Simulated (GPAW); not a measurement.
# SnS (Fm-3m) in GPAW: single point with PBE

Aim: the single point of SnS with PBE.

Everything below comes from runs of GPAW 26.7.0. Logs are shortened: lines on timing, memory, paths and dates and some standing lists are left out, and cuts for length are marked. The log counts tension as positive stress, the text compression.

### Step 1. The structure

It takes space group Fm-3m (No. 225, cubic). Conventional cell: a = 5.800 Å, b = 5.800 Å, c = 5.800 Å, α = 90.00°, β = 90.00°, γ = 90.00°. Sn (site symmetry m-3m) has 6 S at 2.90 Å as nearest neighbours. Around S (site symmetry m-3m) lie 6 Sn at 2.90 Å.

Measurements of this composition are mostly on another form, of space group No. 62.

### Step 2. Single point, PBE

File run.py:

```python
from ase.dft.bandgap import bandgap
from ase.io import read, write
from ase.units import GPa
from gpaw import GPAW, PW

atoms = read('SnS.xyz')

calc = GPAW(mode=PW(450),
            xc='PBE',
            kpts={'size': (7, 7, 7), 'gamma': True},
            occupations={'name': 'fermi-dirac', 'width': 0.05},
            nbands=19,
            maxiter=120,
            txt='gpaw.txt')
atoms.calc = calc
energy = atoms.get_potential_energy()
forces = atoms.get_forces()
stress = atoms.get_stress()
calc.write('gs.gpw')
write('result.traj', atoms)
print(f'Energy: {energy:.6f} eV')
print('Forces (eV/A):')
print(forces.round(4))
print('Stress (GPa):', (stress / GPa).round(3))
print('Fermi level:', round(calc.get_fermi_level(), 4), 'eV')
print(f'Gap: {bandgap(calc)[0]:.4f} eV, direct: {bandgap(calc, direct=True)[0]:.4f} eV')
```

File SnS.xyz:

```xyz
2
Lattice="0.0000000000 2.9000000000 2.9000000000 2.9000000000 0.0000000000 2.9000000000 2.9000000000 2.9000000000 0.0000000000" Properties=species:S:1:pos:R:3 pbc="T T T"
Sn     2.9000000000      2.9000000000      2.9000000000
S      0.0000000000      0.0000000000      0.0000000000
```

Potentials or basis: GPAW PAW data sets (gpaw-data 1.2.1), pw.

The run is started by

```sh
OMP_NUM_THREADS=1 python run.py
```

gpaw.txt:

```text
__  _  _
 | _ |_)|_||  |
 |__||  | ||/\| - 26.7.0

Input parameters:
  mode=PW(ecut=450.00000000000006),
  kpts=MonkhorstPack(size=(7, 7, 7), gamma=True),
  maxiter=120,
  nbands=19,
  occupations=Occupations(name='fermi-dirac', width=0.05),
  xc=XC(name='PBE')

Diagonalizing LCAO Hamiltonian
Converting LCAO to pw mode

                Sn

       S

Atoms  # Å, Bohr magnetons
|   | symbol |        x |        y |        z |    initial magnetic moments |
|---|--------|----------|----------|----------|-----------------------------|
| 0 |     Sn | 2.900000 | 2.900000 | 2.900000 | ( 0.0000,  0.0000,  0.0000) |
| 1 |      S | 0.000000 | 0.000000 | 0.000000 | ( 0.0000,  0.0000,  0.0000) |

Unit cell  # Å
| periodic |        x |        y |        z |  lengths |    angles |
|----------|----------|----------|----------|----------|-----------|
|      yes | 0.000000 | 2.900000 | 2.900000 | 4.101219 | 60.000000 |
|      yes | 2.900000 | 0.000000 | 2.900000 | 4.101219 | 60.000000 |
|      yes | 2.900000 | 2.900000 | 0.000000 | 4.101219 | 60.000000 |

Number of symmetries: 48
Symmetry operations  # r_c * U_cc + t_c -> r_c
|    | kind |            matrix            |
|----|------|------------------------------|
|  0 |  σ   |  1, 0, 0,  1, 0,-1,  1,-1, 0 |
|  1 |  C2  |  1, 0, 0,  1,-1, 0,  1, 0,-1 |
|  2 |  E   |  1, 0, 0,  0, 1, 0,  0, 0, 1 |
|  3 |  σ   |  1, 0, 0,  0, 0, 1,  0, 1, 0 |
|  4 |  C4  |  1, 0,-1,  1, 0, 0,  1,-1, 0 |
|  5 |  S6  |  1, 0,-1,  1,-1, 0,  1, 0, 0 |
|  6 |  σ   |  1, 0,-1,  0, 1,-1,  0, 0,-1 |
|  7 |  C3  |  1, 0,-1,  0, 0,-1,  0, 1,-1 |
|  8 |  S6  |  1,-1, 0,  1, 0, 0,  1, 0,-1 |
|  9 |  C4  |  1,-1, 0,  1, 0,-1,  1, 0, 0 |
| 10 |  C3  |  1,-1, 0,  0,-1, 1,  0,-1, 0 |
| 11 |  σ   |  1,-1, 0,  0,-1, 0,  0,-1, 1 |
| 12 |  σ   |  0, 1, 0,  1, 0, 0,  0, 0, 1 |
| 13 |  C4  |  0, 1, 0,  0, 1,-1, -1, 1, 0 |
| 14 |  C3  |  0, 1, 0,  0, 0, 1,  1, 0, 0 |
| 15 |  S6  |  0, 1, 0, -1, 1, 0,  0, 1,-1 |
| 16 |  C2  |  0, 1,-1,  1, 0,-1,  0, 0,-1 |
| 17 |  σ   |  0, 1,-1,  0, 1, 0, -1, 1, 0 |
| 18 |  S4  |  0, 1,-1,  0, 0,-1,  1, 0,-1 |
| 19 |  C4  |  0, 1,-1, -1, 1, 0,  0, 1, 0 |
| 20 |  C3  |  0, 0, 1,  1, 0, 0,  0, 1, 0 |
| 21 |  σ   |  0, 0, 1,  0, 1, 0,  1, 0, 0 |
| 22 |  S6  |  0, 0, 1,  0,-1, 1, -1, 0, 1 |
| 23 |  C4  |  0, 0, 1, -1, 0, 1,  0,-1, 1 |
| 24 |  S4  |  0, 0,-1,  1, 0,-1,  0, 1,-1 |
| 25 |  C3  |  0, 0,-1,  0, 1,-1,  1, 0,-1 |
| 26 |  C2  |  0, 0,-1,  0,-1, 0, -1, 0, 0 |
| 27 |  S6  |  0, 0,-1, -1, 0, 0,  0,-1, 0 |
| 28 |  S4  |  0,-1, 1,  1,-1, 0,  0,-1, 0 |
| 29 |  C4  |  0,-1, 1,  0, 0, 1, -1, 0, 1 |
| 30 |  C2  |  0,-1, 1,  0,-1, 0,  1,-1, 0 |
| 31 |  σ   |  0,-1, 1, -1, 0, 1,  0, 0, 1 |
| 32 |  C3  |  0,-1, 0,  1,-1, 0,  0,-1, 1 |
| 33 |  S6  |  0,-1, 0,  0, 0,-1, -1, 0, 0 |
| 34 |  S4  |  0,-1, 0,  0,-1, 1,  1,-1, 0 |
| 35 |  C2  |  0,-1, 0, -1, 0, 0,  0, 0,-1 |
| 36 |  C2  | -1, 1, 0,  0, 1, 0,  0, 1,-1 |
| 37 |  S6  | -1, 1, 0,  0, 1,-1,  0, 1, 0 |
| 38 |  S4  | -1, 1, 0, -1, 0, 1, -1, 0, 0 |
| 39 |  C3  | -1, 1, 0, -1, 0, 0, -1, 0, 1 |
| 40 |  S6  | -1, 0, 1,  0, 0, 1,  0,-1, 1 |
| 41 |  C2  | -1, 0, 1,  0,-1, 1,  0, 0, 1 |
| 42 |  C3  | -1, 0, 1, -1, 1, 0, -1, 0, 0 |
| 43 |  S4  | -1, 0, 1, -1, 0, 0, -1, 1, 0 |
| 44 |  C2  | -1, 0, 0,  0, 0,-1,  0,-1, 0 |
| 45 |  i   | -1, 0, 0,  0,-1, 0,  0, 0,-1 |
| 46 |  σ   | -1, 0, 0, -1, 1, 0, -1, 0, 1 |
| 47 |  C2  | -1, 0, 0, -1, 0, 1, -1, 1, 0 |

BZ-sampling:
  Number of BZ points: 343
  Number of IBZ points: 20

  Monkhorst-Pack size: [7, 7, 7]
  Monkhorst-Pack shift: [0, 0, 0]

K-points  # in reciprocal-cell coordinates
|     |                                coordinates |     weight |
|-----|--------------------------------------------|------------|
|   0 | (  0.00000000,   0.00000000,   0.00000000) | 0.00291545 |
|   1 | (  0.14285714,   0.14285714,   0.00000000) | 0.01749271 |
|   2 | (  0.14285714,   0.14285714,   0.14285714) | 0.02332362 |
|   3 | (  0.28571429,   0.14285714,   0.14285714) | 0.03498542 |
|   4 | (  0.28571429,   0.28571429,   0.00000000) | 0.01749271 |
|   5 | (  0.28571429,   0.28571429,   0.14285714) | 0.06997085 |
|   6 | (  0.28571429,   0.28571429,   0.28571429) | 0.02332362 |
|   7 | (  0.42857143,  -0.28571429,  -0.28571429) | 0.03498542 |
|   8 | (  0.42857143,   0.28571429,  -0.42857143) | 0.13994169 |
|   9 | (  0.42857143,   0.28571429,  -0.28571429) | 0.06997085 |
| ... |                                            |            |
|  19 | (  0.42857143,   0.42857143,   0.42857143) | 0.02332362 |

Plane wave coefficients: 1067
Cutoff: 450.00000000000006 eV

Spin-components: 1 (collinear spins)
Bands:           19
Projectors:      11
Spin-degeneracy: 2
Datatype:        complex128

Parallelization:
  kpt:    1
  domain: 1
  band:   1

Density:
  Valence electrons: 20.0
  Components: 1
  Grid points: [21 21 21]
  Charge: 0.0  # |e|

Potential:
  Grid points: [21 21 21]

species:
  Sn:
    name:    Tin
    Z:       50.0
    valence: 14
    core:    36
    charge:  0.0  # [|e|]
    compensation charges:
      type: gauss
      rc: 0.38  # [Å]
      lmax: 2
    cutoffs:
      filter: 2.23  # [Å]
      core: 2.35  # [Å]
    projectors
    | kind |    occ | energy [eV] | rcut [Å] |
    |------|--------|-------------|----------|
    |   5s |  2.000 |     -10.538 |    1.201 |
    |   5p |  2.000 |      -3.696 |    1.270 |
    |   4d | 10.000 |     -25.845 |    1.185 |
    |    s |        |      16.674 |    1.201 |
    |    p |        |      23.515 |    1.270 |
    |    d |        |       1.367 |    1.185 |

    Using partial waves for Sn as LCAO basis

  S:
    name:    Sulfur
    Z:       16.0
    valence: 6
    core:    10
    charge:  0.0  # [|e|]
    compensation charges:
      type: gauss
      rc: 0.24  # [Å]
      lmax: 2
    cutoffs:
      filter: 1.77  # [Å]
      core: 1.66  # [Å]
    projectors
    | kind |    occ | energy [eV] | rcut [Å] |
    |------|--------|-------------|----------|
    |   3s |  2.000 |     -17.254 |    0.974 |
    |   3p |  4.000 |      -7.008 |    0.979 |
    |    s |        |       9.957 |    0.974 |
    |    p |        |      20.203 |    0.979 |
    |    d |        |       0.000 |    0.900 |

    Using partial waves for S as LCAO basis

Reference energy: -178868.313205  # eV

eigensolver:
  PPCG
  Converge bands: occupied
  niter=2

density mixing:
  MSR1-Mixer
  Pratt-step length: 0.05
  Maximum mixing coefficient: 0.75
  Old densities: 10
  SVD Regularization: 0.005
  Good broyden scale: 1.0
  Trust region scale: 1.0
  Backstep threshold: 4.0
  History deletion threshold: 6.0
  Fourier metric: weight=20.0, sigma=0.015

occupation numbers:
  Fermi-Dirac:
    width: 0.0500  # eV

poisson solver:
  ecut: 3600.0000000000005  # eV

xc functional:
  name: PBE with 2 nearest neighbor stencil

convergence criteria:
- Maximum [total energy] change in last 3 cyles: 0.0005 eV / valence electron
- Maximum integral of absolute [dens]ity change: 0.0001 electrons / valence electron
- Maximum integral of absolute [eigenst]ate change: 4e-08 eV^2 / valence electron
maximum number of iterations: 120

SCF iterations
|iter     | |      energy | eigst |  dens |
|---------|-|-------------|-------|-------|
|iter:   1| |   -9.210288 | -0.17 |       |
|iter:   2| |   -9.139743 | -2.23 | -1.23 |
|iter:   3| |   -8.922430 | -2.04 | -1.28 |
|iter:   4| |   -8.924453 | -4.07 | -1.88 |
|iter:   5| |   -8.925352c| -4.57 | -2.24 |
|iter:   6| |   -8.925369c| -6.06 | -3.24 |
|iter:   7| |   -8.925372c| -7.08 | -3.70 |
|iter:   8| |   -8.925372c| -7.47c| -4.66c|

Converged in 8 steps
Energy contributions relative to reference atoms: (reference = -178868.313205)

Energy contributions:
  Kinetic:          12.386467
  Coulomb:         -12.807376
  Zero:              0.080002
  External:          0.000000
  Xc:               -8.584458
  Entropy:          -0.000013
  Spinorbit:         0.000000
  ----------------------------
  Free energy:      -8.925379
  Extrapolated:     -8.925372

dipole moment: (-18.639088, -18.639088, -18.639088)  # |e|*Ang

Fermi level: 6.671
Eigenvalues  # (at kpt = [0.000, 0.000, 0.000])
| band index |      eig [eV] | occ [0-2] |
|------------|---------------|-----------|
|          0 |       -15.263 |     2.000 |
|        ... |               |           |
|          2 |       -15.263 |     2.000 |
|          3 |       -15.259 |     2.000 |
|          4 |       -15.259 |     2.000 |
|          5 |        -7.653 |     2.000 |
|          6 |         1.554 |     2.000 |
|          7 |         3.761 |     2.000 |
|          8 |         3.761 |     2.000 |
|          9 |         3.761 |     2.000 |
|         10 |        11.175 |     0.000 |
|         11 |        11.175 |     0.000 |
|         12 |        11.175 |     0.000 |
|         13 |        12.295 |     0.000 |
|         14 |        12.295 |     0.000 |
|         15 |        12.295 |     0.000 |
|         16 |        14.487 |     0.000 |
|         17 |        14.487 |     0.000 |
|         18 |        15.087 |     0.000 |

Gap: 0.941 eV
Transition (v -> c):
  (s=0, k=19, n=9, [0.43, 0.43, 0.43]) -> (s=0, k=12, n=10, [0.43, 0.29, 0.29])
Direct/indirect transitions are different
Direct gap: 0.954 eV
Transition at: (s=0, k=12, n=9, [0.43, 0.29, 0.29])

Forces  # eV/Ang
|        x |        y |        z |
|----------|----------|----------|
|  0.00000 |  0.00000 |  0.00000 |  # Sn   0
| -0.00000 | -0.00000 | -0.00000 |  # S    1

Stress tensor  # eV/Ang^3
|         x |         y |         z |
|-----------|-----------|-----------|
| -0.000965 | -0.000000 | -0.000000 |
| -0.000000 | -0.000965 |  0.000000 |
| -0.000000 |  0.000000 | -0.000965 |

# Writing to gs.gpw (mode='')
```

It took 7.1 s on 1 thread of INTEL XEON PLATINUM 8581C at 2.10GHz (Emerald Rapids), shared host; peak memory 0.14 GiB.

What came out:

| Property | Result |
| --- | --- |
| Free energy | -8.9254 eV |
| Pressure | 0.2 GPa |

Levels at points of the mesh, in eV from the Fermi level:
```tsv
k point	band 8	band 9	band 10	band 11	band 12	band 13
(0.00, 0.00, 0.00)	-2.91	-2.91	-2.91	4.50	4.50	4.50
```

Caveat: the cutoff is short for stress and forces, so pressures can be off by a GPa or more; this odd mesh misses L, where the gap lies, so gap, dielectric constants and Born charges aren't listed.
